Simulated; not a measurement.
One input on several machines: r2SCAN, a 4×3×3 supercell of CsAgCl2 (Cmcm)

Program: an electronic-structure code. No other job shared the machine, and each run was timed once from launch to exit. Hardware: a node with eight NVIDIA H100 80GB cards and 96 AMD EPYC 7R13 cores. Times and memory are rounded to two significant figures, and ratios are formed from the unrounded values. A row is a single run, so small differences between rows aren't established. Precision is the program's default, which can work at lower precision in parts of a run. Card memory is the largest of readings taken every 0.4 s, so short peaks can be missed, and it isn't given for runs under about 3 s. It shows what a run took, which needn't be the least that it can run in: the program holds more work at once where threads and free memory allow.

Commands are shown without the flags for output files and display.

The folder soft_1 holds one of the program's own sets of PAW files, generated with PBE and used with every functional where the input names it. For this functional the program regenerates the frozen cores at set-up.

| Property | Result |
| --- | --- |
| atoms | 288 |
| valence electrons | 3024 |
| cell volume | 8659 Å³ |
| cutoff (chosen by the program) | 500 eV |
| k mesh | 1×1×1 |
| k points solved | 1 |
| symmetry operations used (translations within a supercell counted) | 144 |
| plane waves at Γ | 219815 |
| dense FFT grid | 160×243×144 |
| bands at the start | 1815 |
| spin | none |
| first density | superposed atoms |

Input:

```yaml
accuracy: high
crystal:
  lattice:
    - [8.841080, -38.577316, 0.000000]
    - [6.630810, 28.932987, 0.000000]
    - [0.000000, 0.000000, 16.924509]
  atoms:
    - { symbol: Cs, position: [0.103874, 0.194835, 0.083333] }
    - { symbol: Cs, position: [0.146126, 0.138499, 0.250000] }
    - { symbol: Ag, position: [0.050147, 0.266470, 0.083333] }
    # ... 284 more atoms, left out here ...
    - { symbol: Cl, position: [0.982731, 0.689692, 0.916667] }
kpoints:
  mp_grid: { grid: [1, 1, 1] }
hamiltonian:
  xc: r2scan
  pseudopotentials: { paw: { folder: soft_1 } }
scf:
  occupations: { method: fixed }
output: { forces: true, stress: true, eigenvalues: true }
```

The log of this input tells: bands 1815→1753. «bands a→b»: once the levels showed a gap the program dropped high empty bands and went on with b of the a at the start.

```csv
machine share,command,wall time,SCF clock,outside it,CPU time,SCF iterations,threads,host memory (GiB),fullest card (GiB)
1 × H100,dft run input.yaml --backend cuda --devices 1,26 s,23 s,2.7 s,70 s,12,48,5.5,50
"96 threads, EPYC 7R13",dft run input.yaml --backend cpu,2.7 min,2.6 min,2.2 s,3.6 h,12,96,66,
```

The SCF clock is the program's own. It runs from the start of the first SCF loop to the final result and holds forces, stress, later SCFs and response steps. Outside it lie start-up, exit and the set-up ahead of the first loop, which depends on the cell and the method.

Runs at Γ alone can use real arithmetic, which is cheaper than at other k points.

Among these rows the slowest by wall time (96 threads, EPYC 7R13) takes 6.3 times as long as the fastest (1 × H100).

Problem. How long does the same input take on 4 × H100 (dft run input.yaml --backend cuda --devices 0,1,2,3)?

Solution. 19 s, in 12 SCF iterations, 0.75 times the time on 1 × H100; peak host memory 6.0 GiB, 45 GiB on the fullest card. Of the wall time 15 s is on the SCF clock and 4.3 s outside. On the SCF clock alone it is 0.65 times that on 1 × H100 (15 s against 23 s). The cards share the one k point, in part, with 48 host threads.
